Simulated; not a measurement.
# GaPt3: further runs on the relaxed cell

One table from this session's results is given with a row withheld; the runs are named, their logs left out.

Computed with an electronic-structure code (DFT PBE, scalar-relativistic, plane waves, PAW, unless a step's input says otherwise).

1 further run of the same task is left out (set aside as unsound or not needed).

## The starting structure

It takes space group Pm-3m (No. 221, cubic). The conventional cell has a = 3.942 Å, b = 3.942 Å, c = 3.942 Å, α = 90.00°, β = 90.00°, γ = 90.00°. Ga (site symmetry m-3m) is surrounded by 12 Pt at 2.79 Å. Pt (site symmetry 4/mmm) is surrounded by 4 Ga at 2.79 Å and 8 Pt at 2.79 Å.

Structure file:

```xyz
4
Lattice="3.9425 0.0000 0.0000 0.0000 3.9425 0.0000 0.0000 0.0000 3.9425" Properties=species:S:1:pos:R:3 pbc="T T T"
Ga    0.0000    0.0000    0.0000
Pt    0.0000    1.9712    1.9712
Pt    1.9712    1.9712    0.0000
Pt    1.9712    0.0000    1.9712
```

It goes back to an entry of the Materials Project, which need not be the stable form.

This cell was relaxed beforehand with the same method: volume 15.32 Å³/atom, gap on the mesh none (metal).

The first run:

input.yaml

```yaml
crystal:
  lattice:
    - [3.9424667753, 0.0, 0.0]
    - [0.0, 3.9424667753, 0.0]
    - [0.0, 0.0, 3.9424667753]
  atoms:
    - { symbol: Ga, position: [0.0, 0.0, 0.0] }
    - { symbol: Pt, position: [0.0, 0.5, 0.5] }
    - { symbol: Pt, position: [0.5, 0.5, 0.0] }
    - { symbol: Pt, position: [0.5, 0.0, 0.5] }
basis:
  ecutwfc: 420
kpoints:
  mp_grid: { grid: [12, 12, 12] }
  band_path:
    path:
      - [[0.0, 0.0, 0.0], [0.0, 0.5, 0.0], [0.5, 0.5, 0.0], [0.0, 0.0, 0.0], [0.5, 0.5, 0.5], [0.0, 0.5, 0.0]]
      - [[0.5, 0.5, 0.5], [0.5, 0.5, 0.0]]
    npoints: 14
hamiltonian:
  xc: pbe
scf:
  occupations: { method: gaussian, width: 0.1 }
  n_extra_bands: 10
output:
  forces: true
  stress: true
  eigenvalues: true
  populations: true
  dos: { projected: true, de: 0.02, nscf_kmesh: { grid: [18, 18, 18] } }
  bader: true
  write_density: true
  write_potential: true
  elf: true
  volumetric_format: npy
```

Launch:

```sh
dft run input.yaml --threads 1 --pin off --max-ram 2560MiB --backend cpu --events-out ev --progress --plain --runs-dir out
```

Among the steps run: Bands, states and charges; The cell as listed, for comparison; Volume × 0.97; Point at V/V0 = 1.03; Point at V/V0 = 0.94; Volume × 1.06; Volume × 0.91; The cell scaled to 1.10 of its volume; Volume × 0.88.

One of the session's tables, all rows but one given; the rest of the session is left out.

It belongs to the step «Energy against volume». 

```
volume (Å³/atom)  energy above the lowest point (meV/atom)  pressure (GPa)
          13.481                                     192.8           38.56
          13.941                                     100.9           26.02
          14.400                                      41.7           15.64
          14.860                                         ?               ?
          15.319                                       0.0           -0.03
          15.779                                       8.9           -5.89
          16.239                                      33.0          -10.70
          16.851                                      84.3          -15.79
```

**Question.** Estimate the row for volume (Å³/atom) = 14.860.

Worked estimate for «energy above the lowest point (meV/atom)». A straight line through the neighbours (14.400, 41.7) and (15.319, 0.0) gives 41.7 + (0.0 − 41.7) × (14.860 − 14.400) / (15.319 − 14.400) = 20.8; a parabola fitted to 4 rows on both sides gives 9.5.

The run gave: energy above the lowest point (meV/atom): 9.7; pressure (GPa): 7.06. In «energy above the lowest point (meV/atom)» the line misses by +11.1 and the parabola by -0.2.

Wall-clock times with 4 atoms in the input, where recorded: PBE single point (8 runs), 5.7 to 43 s each; PBE cell relaxation, 41 s. They ran on one thread (processor not recorded). This isn't a like-for-like benchmark. The program was a development build.
